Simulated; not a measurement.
# YZnPO (R-3m): tuning threads

Aim: find the choice of threads that runs YZnPO fastest, at PBE. This setting moves, with any that are tied to it; all else stays.

Everything below comes from runs of the program. Logs are shortened: lines on timing, memory, paths and dates and some standing lists are left out, and cuts for length are marked.

## (1) The crystal as given

Symmetry: R-3m, No. 166, trigonal system. The conventional cell has a = 3.908 Å, b = 3.908 Å, c = 30.491 Å, α = 90.00°, β = 90.00°, γ = 120.00°. Around Y (site symmetry 3m) lie 4 O at 2.27 to 2.33 Å. Around Zn (site symmetry 3m) lie 4 P at 2.38 to 2.57 Å. P (site symmetry 3m) has 4 Zn at 2.38 to 2.57 Å as nearest neighbours. Around O (site symmetry 3m) lie 4 Y at 2.27 to 2.33 Å.

The cell comes from a database or a generator and needn't be the stable form of this composition.

## (2) With threads 56

Contents of input.yaml:

```yaml
crystal:
  lattice:
    - [1.9537960808, 1.1280246932, 10.163761818]
    - [-1.9537960808, 1.1280246932, 10.163761818]
    - [0.0, -2.2560493864, 10.163761818]
  atoms:
    - { symbol: "Y", position: [0.620183, 0.620183, 0.620183] }
    - { symbol: "Y", position: [0.379817, 0.379817, 0.379817] }
    - { symbol: Zn, position: [0.803777, 0.803777, 0.803777] }
    - { symbol: Zn, position: [0.196223, 0.196223, 0.196223] }
    - { symbol: P, position: [0.111907, 0.111907, 0.111907] }
    - { symbol: P, position: [0.888093, 0.888093, 0.888093] }
    - { symbol: O, position: [0.694718, 0.694718, 0.694718] }
    - { symbol: O, position: [0.305282, 0.305282, 0.305282] }
kpoints:
  mp_grid: { grid: [8, 8, 8] }
scf:
  occupations: { method: fermi_dirac, width: 0.05 }
hamiltonian:
  xc: pbe
  pseudopotentials: { kind: all_electron, datasets: crystal }
output:
  forces: true
  stress: true
  eigenvalues: true
```

Potentials or basis: all-electron PAW datasets made for the crystal.

Launch:

```sh
dft run input.yaml --threads 56 --pin off --max-ram 65536MiB --backend cpu --events-out ev --progress --plain --runs-dir out
```

Standard output:

```text
Warning: RAYON_NUM_THREADS=56 ignored (pool sized by the plan → 56); use --threads N
basis.fft_grid_basis auto: the FFT boxes are laid along the combinations [[1, 0, -1], [0, 1, -1], [0, 0, 1]] of the cell's own vectors, 3.908, 3.908 and 10.411 Å long. The dense box has 24×24×60 points. Along the cell's own vectors, as sized, it would have 60×60×60, 6.25 times as many. Of the 12 symmetry operations that the crystal satisfies within crystal.symmetry.tolerance (time reversal apart; of a slab, those that keep its plane) the dense box along the cell's own vectors carries 12, and the one as laid loses 8 of those. basis.fft_grid_basis: typed keeps the cell's own vectors: state it where this run's energies or levels are differenced outside the engine with another run's, or held beside a run that keeps those vectors.
hamiltonian.pseudopotentials.datasets: crystal makes datasets for this crystal and solves the spheres of its atoms anew in each pass: cutoff 280.0 eV, the density's 1120.0 eV; for an error of 0.50 meV an atom under PBE, 4.0 meV for the cell; an energy difference from a run of another recipe may be off by several times the error for the cell, under r2SCAN by more, where some 0.1 meV an atom stays at smaller errors; O in spheres of 1.058 Å, 6 of its electrons in bands; P in spheres of 1.027 Å, 5 of its electrons in bands; Zn in spheres of 1.349 Å, 12 of its electrons in bands; Y in spheres of 1.207 Å, 11 of its electrons in bands
Engine: dft, aarch64-unknown-linux-gnu
Pseudopotentials: kind: all_electron
Pseudopotential: Y, paw, valence charge 11, recommended cutoff 280 eV (normal), crystal/all_electron/pbe/scalar/gaussian/Y, Koelling and Harmon's equation, gaussian nucleus
Pseudopotential: Zn, paw, valence charge 12, recommended cutoff 280 eV (normal), crystal/all_electron/pbe/scalar/gaussian/Zn, Koelling and Harmon's equation, gaussian nucleus
Pseudopotential: P, paw, valence charge 5, recommended cutoff 280 eV (normal), crystal/all_electron/pbe/scalar/gaussian/P, Koelling and Harmon's equation, gaussian nucleus
Pseudopotential: O, paw, valence charge 6, recommended cutoff 280 eV (normal), crystal/all_electron/pbe/scalar/gaussian/O, Koelling and Harmon's equation, gaussian nucleus
Functional definition: PBE
  parameter kappa = 0.804
  parameter beta = 0.06672455060314922
  exchange = pbe_x(kappa = kappa, mu = beta*pi^2/3)
  correlation = pbe_c(beta = beta)
Crystal: 8 atoms, lattice volume = 134.401 Å³
Basis set: ecut = 280 eV, 1437 PW (Γ), FFT grids on a1−a3, a2−a3, a3, exchange–correlation on 48×48×120 points (8 copies of the dense FFT grid, shifted against one another)
Bands: 42, of which v1, the nominal top of the filled ones, is band 34 counted from 1 (33 counted from 0)
Symmetry: 12 space group operations
Space group: R-3m (ITA 166), of the structure as read, at distance tolerance 5.1e-5 Å
k-points: 65 of 512
Non-local potential: Y, projectors of the file, l = 0: 2, l = 1: 2, l = 2: 1
Non-local potential: Zn, projectors of the file, l = 0: 1, l = 1: 1, l = 2: 2
Non-local potential: P, projectors of the file, l = 0: 1, l = 1: 1
Non-local potential: O, projectors of the file, l = 0: 2, l = 1: 2
PAW form: soft (Blöchl's): semilocal exchange-correlation on the pseudo side does not see the compensation charge
PAW one-centre angular grid: Y, 590 points (default); XC on its mesh's 1849 points in the sphere
PAW one-centre angular grid: Zn, 590 points (default); XC on its mesh's 1917 points in the sphere
PAW one-centre angular grid: P, 110 points (default); XC on its mesh's 1895 points in the sphere
PAW one-centre angular grid: O, 110 points (default); XC on its mesh's 1963 points in the sphere
Initial density: superposition of atomic densities (neutral atoms: chi_scale 0, normalization atom)
Initial wavefunctions: pseudopotential atomic-orbital guess
Functional: x = pbe(κ = 0.804, μ = 0.2195149727645171), c = pbe(β = 0.06672455060314922)
[... 20 lines left out ...]
Internal energy: -304709.539107 eV  (E = F + TS)
E sigma→0 (E₀):  -304709.539107 eV
Entropy (-TS):   -0.000000 eV (-0.000 meV/atom)
Past the cutoff: the bands carry plane waves up to 1.75 times it, of which those up to 1.5 times it add -0.000275 eV an atom, each by itself; the spheres take 0.000270 eV an atom off the energy for waves past 1.75 times it
By the cutoff:   a pressure is off by up to 0.007 GPa (1.2 times the spheres' own share and the shells' term, over an atom's volume, and 0.004 GPa: a bound that held against runs at twice the plane waves)
Past the cutoffs: a stress includes 0.0023 GPa for waves and charges beyond them, in addition to the slope of what the spheres take
In the spheres:  the bands' charges fall short by 1.4e-6 e at most (sound up to 1e-3)
Fermi energy:    12.349506 eV
--- Per-component energies (eV) ---
  E_band       = 9.337533
  E_kinetic    = 960.349199
  E_local      = -3271.970201  (includes V_loc(G=0)·N_el)
  E_nonlocal   = -415.384546
  E_hartree    = 1621.473030
  E_xc         = -498.759087
  E_vxc        = -639.042194  (∫ρ·V_xc dr)
  E_paw        = -308426.108404  (= ΣΔE_a)
  E_vpaw       = -10019.558023  (= ΣTr[D̂ρ^β])
  E_ewald      = -4831.133447
  E_smearing   = -0.000000  (= −TS)
  E_closure    = 10151.994350  (closes the sum)
  Σ components = -304709.539107   (vs F -304709.539107, Δ=0.00e0)
  The terms above E_closure are by the made datasets' own strengths, without shells solved beside the bands.
--- Forces (eV/Å), atoms counted from 1 ---
  atom   1  Y      0.00000000     0.00000000     0.14576183
  atom   2  Y     -0.00000000    -0.00000000    -0.14576183
  atom   3  Zn    -0.00000000    -0.00000000    -0.01760043
  atom   4  Zn     0.00000000     0.00000000     0.01760043
  atom   5  P      0.00000000     0.00000000     0.00365937
  atom   6  P     -0.00000000    -0.00000000    -0.00365937
  atom   7  O      0.00000000     0.00000000    -0.04086493
  atom   8  O     -0.00000000    -0.00000000     0.04086493
  max |Σ_I F_I| component: 9.25e-18 eV/Å
--- Stress (GPa, compression-positive) ---
       -0.994973       0.000000       0.000000
        0.000000      -0.994973       0.000000
        0.000000       0.000000      -0.904631
  P = ⅓ Tr σ = -0.9649 GPa (-9.649 kbar)
--- Band table (eV; the first three rows and the last of 65) ---
  k-point 0: bands = ["-30.9502", "-30.9099", "-11.4415", "-10.8912", "-10.8912", "-10.8688", "-10.8252", "-10.8252", "-6.3913", "-6.3644", "-0.1692", "0.7236", "4.1796", "4.1796", "4.2799", "4.2799", "4.3572", "4.5273", "4.5273", "4.6916", "4.8163", "4.8163", "6.3563", "6.8240", "6.8240", "7.2982", "7.3998", "7.3998", "8.2006", "10.7298", "11.0241", "11.0241", "11.6318", "11.6318", "13.0544", "13.3278", "14.2917", "14.2917"]
  k-point 1: bands = ["-30.9459", "-30.9083", "-11.4468", "-11.0082", "-10.9036", "-10.8709", "-10.8404", "-10.8322", "-6.3104", "-6.2875", "-0.0395", "0.8141", "4.1665", "4.2063", "4.2561", "4.3060", "4.3811", "4.5193", "4.5700", "4.6942", "4.7617", "4.8154", "6.4350", "6.7792", "6.8714", "7.0642", "7.5475", "7.7220", "8.2206", "9.8725", "10.6165", "10.6393", "10.7741", "11.3759", "13.3929", "13.8265", "14.3058", "14.6035"]
  k-point 2: bands = ["-30.9350", "-30.9049", "-11.4780", "-11.2140", "-10.9448", "-10.9327", "-10.8498", "-10.8435", "-6.1322", "-6.1176", "0.3207", "1.0504", "4.1508", "4.2556", "4.2773", "4.3604", "4.4281", "4.5085", "4.6100", "4.7000", "4.7125", "4.8120", "6.6198", "6.6558", "6.9949", "7.0709", "7.6270", "7.9127", "8.1245", "8.6150", "9.3506", "9.9614", "10.4775", "10.8705", "13.7619", "13.9288", "14.2500", "14.5946"]
  k-point 64: bands = ["-30.9502", "-30.9099", "-11.4414", "-10.8912", "-10.8912", "-10.8690", "-10.8252", "-10.8252", "-6.3914", "-6.3638", "-0.2024", "0.7700", "4.1790", "4.1790", "4.2803", "4.2803", "4.3885", "4.5275", "4.5275", "4.6887", "4.8166", "4.8166", "6.3221", "6.8258", "6.8258", "6.9283", "7.3962", "7.3962", "8.8969", "10.2218", "11.0033", "11.0033", "11.6889", "11.6889", "13.1839", "13.7247", "14.2917", "14.2917"]
```

It took 6.8 s on 56 threads of Arm Neoverse N1, host not shared; peak memory 2.7 GiB.

Results:

```yaml
Free_energy: -304709.5391 eV
Pressure: -1.0 GPa
Largest_force: 0.146 eV/Å
Band_gap_on_the_k_mesh: 1.36 eV, indirect (least direct gap 1.42 eV)
```

## (3) With threads 32

input.yaml is that of step 2.

Potentials or basis: all-electron PAW datasets made for the crystal.

Launch:

```sh
dft run input.yaml --threads 32 --pin off --max-ram 65536MiB --backend cpu --events-out ev --progress --plain --runs-dir out
```

Wall time 7.8 s (32 threads of Arm Neoverse N1, host not shared); peak memory 2.2 GiB.

It converged, with:

```yaml
Free_energy: -304709.5391 eV
Pressure: -1.0 GPa
Largest_force: 0.146 eV/Å
Band_gap_on_the_k_mesh: 1.36 eV, indirect (least direct gap 1.42 eV)
```

## (4) With threads 16

input.yaml is that of step 3.

Launch:

```sh
dft run input.yaml --threads 16 --pin off --max-ram 65536MiB --backend cpu --events-out ev --progress --plain --runs-dir out
```

Run time: 11 s. Hardware: 16 threads of Arm Neoverse N1, host not shared; peak memory 1.8 GiB.

Results (log left out):

```
Free energy            : -304709.5391 eV
Pressure               : -1.0 GPa
Largest force          : 0.146 eV/Å
Band gap on the k mesh : 1.36 eV, indirect (least direct gap 1.42 eV)
```

## (5) With threads 8

input.yaml is that of step 4.

Launch:

```sh
dft run input.yaml --threads 8 --pin off --max-ram 65536MiB --backend cpu --events-out ev --progress --plain --runs-dir out
```

Run time: 18 s. Hardware: 8 threads of Arm Neoverse N1, host not shared; peak memory 1.6 GiB.

Results (log left out):

| Item | Value |
| --- | --- |
| Free energy | -304709.5391 eV |
| Pressure | -1.0 GPa |
| Largest force | 0.146 eV/Å |
| Band gap on the k mesh | 1.36 eV, indirect (least direct gap 1.42 eV) |

## (6) With threads 4

input.yaml is that of step 5.

Potentials or basis: all-electron PAW datasets made for the crystal.

Launch:

```sh
dft run input.yaml --threads 4 --pin off --max-ram 65536MiB --backend cpu --events-out ev --progress --plain --runs-dir out
```

It took 33 s on 4 threads of Arm Neoverse N1, host not shared; peak memory 1.5 GiB.

The run converged. Its results:

| Quantity | Value |
| --- | --- |
| Free energy | -304709.5391 eV |
| Pressure | -1.0 GPa |
| Largest force | 0.146 eV/Å |
| Band gap on the k mesh | 1.36 eV, indirect (least direct gap 1.42 eV) |

## (7) Result

| threads | energy less the last converged row (meV/atom) | SCF cycles | wall time (s) | peak memory (GiB) |
| --- | --- | --- | --- | --- |
| 56 | 0.00 | 11 | 6.8 | 2.7 |
| 32 | 0.00 | 11 | 7.8 | 2.2 |
| 16 | 0.00 | 11 | 11 | 1.8 |
| 8 | 0.00 | 11 | 18 | 1.6 |
| 4 | 0.00 | 11 | 33 | 1.5 |

Fastest here: 56 (6.8 s), level within noise with 32; slowest of those that converged: 4 (33 s). These are single runs, one after another on one machine, so differences under about a fifth mean little.
